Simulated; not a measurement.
Geometry optimisation: input, command and trajectory.

```yaml
crystal:
  lattice:
    - [3.0557370747, 0.0, 0.0]
    - [0.0, 3.0179185466, 0.0]
    - [0.0, 0.0, 3.3737065897]
  atoms:
    - { symbol: Nb, position: [0.0, 0.0, 0.0] }
    - { symbol: Ru, position: [0.5, 0.5, 0.5] }
basis:
  ecutwfc: 420
kpoints:
  mp_grid: { grid: [18, 18, 16] }
hamiltonian:
  xc: pbesol
scf:
  occupations: { method: gaussian, width: 0.1 }
output:
  forces: true
  stress: true
  eigenvalues: true
relax:
  adjacent_minimum: "off"
  f_tol: 0.008
  max_steps: 40
  cell: { stress_tol: 0.015, fix: [a, angles] }
```

```bash
dft run input.yaml --threads 1 --pin off --max-ram 2560MiB --backend cpu --events-out ev --progress --plain --runs-dir out
```

Theory: DFT PBEsol, scalar-relativistic, plane waves, PAW.

Of 5 frames 4 are shown, positions in Å and forces in eV/Å; the SCF threshold varies from step to step. Steps run on the plane waves of an earlier cell, with a Pulay correction in the pressure. The basis is chosen afresh for the last frame, the zero of the energies, and at times for earlier ones too; energy and pressure can step there, also at an unchanged geometry. Where two frames share a geometry here, they differ by under 2 meV/atom and 0.3 GPa. The mark taken_back stands on steps that the optimiser undid.

```xyz
2
Lattice="3.0557 0.0000 0.0000 0.0000 3.0179 0.0000 0.0000 0.0000 3.3737" Properties=species:S:1:pos:R:3:forces:R:3 pbc="T T T" step=1 free_energy_over_end_meV_per_atom=0.17 pressure_GPa=-1.34
Nb    0.0000    0.0000    0.0000    0.0000    0.0000    0.0000
Ru    1.5279    1.5090    1.6869    0.0000    0.0000    0.0000
2
Lattice="3.0557 0.0000 0.0000 0.0000 3.0095 0.0000 0.0000 0.0000 3.3529" Properties=species:S:1:pos:R:3:forces:R:3 pbc="T T T" step=2 free_energy_over_end_meV_per_atom=0.38 pressure_GPa=0.95 taken_back
Nb    0.0000    0.0000    0.0000    0.0000    0.0000    0.0000
Ru    1.5279    1.5047    1.6764    0.0000    0.0000    0.0000
2
Lattice="3.0557 0.0000 0.0000 0.0000 3.0166 0.0000 0.0000 0.0000 3.3638" Properties=species:S:1:pos:R:3:forces:R:3 pbc="T T T" step=3 free_energy_over_end_meV_per_atom=-0.01 pressure_GPa=-0.48
Nb    0.0000    0.0000    0.0000    0.0000    0.0000    0.0000
Ru    1.5279    1.5083    1.6819    0.0000    0.0000    0.0000
2
Lattice="3.0557 0.0000 0.0000 0.0000 3.0159 0.0000 0.0000 0.0000 3.3643" Properties=species:S:1:pos:R:3:forces:R:3 pbc="T T T" step=5 free_energy_over_end_meV_per_atom=0.00 pressure_GPa=-0.46
Nb    0.0000    0.0000    0.0000    0.0000    0.0000    0.0000
Ru    1.5279    1.5079    1.6821    0.0000    0.0000    0.0000
```

Time: 2.7 min on 1 thread of Arm Neoverse V1 (shared host), peak memory 0.72 GiB.